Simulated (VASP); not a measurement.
## BaC2: equation of state with PBE

The system is BaC2.

```xyz
3
Lattice="2.6188 1.5120 2.4860 -2.6188 1.5120 2.4860 0.0000 -3.0239 2.4860" Properties=species:S:1:pos:R:3 pbc="T T T"
Ba    0.0000    0.0000    0.0000
C     0.0000    0.0000    3.0955
C     0.0000    0.0000    4.3624
```

The cell comes from a database or a generator and needn't be the stable form of this composition.

```yaml
Program: VASP 6.6.1
Task: equation of state
Functional: PBE
Potentials_or_basis: VASP PAW PBE potentials, release 64 (Ba_sv, C)
Cutoff: 520 eV
k_mesh: 7 × 7 × 7
Occupations: fermi-dirac, width 0.05 eV
Spin: no spin polarisation
```

```yaml
Equilibrium_volume: 19.76 Å³/atom
Bulk_modulus_at_fixed_shape_and_positions: 76 GPa
Pressure_derivative_of_the_bulk_modulus: 4.0
```

Energy against volume, from the lowest point:
```
volume (Å³/atom)  energy (meV/atom)
          18.505              20.95
          18.899               9.46
          19.293               2.63
          19.687               0.00
          20.080               1.17
          20.474               5.80
          20.868              13.55
```

All runs of the series together: 2.7 min on 1 thread of AMD EPYC 9R45 (Zen 5) (shared host).

Caveat: the cell was scaled at fixed shape and fractional positions, which overstates the stiffness of a crystal with free parameters, most of all of layers and chains. Spin-orbit coupling is left out, which matters for the levels of Ba.
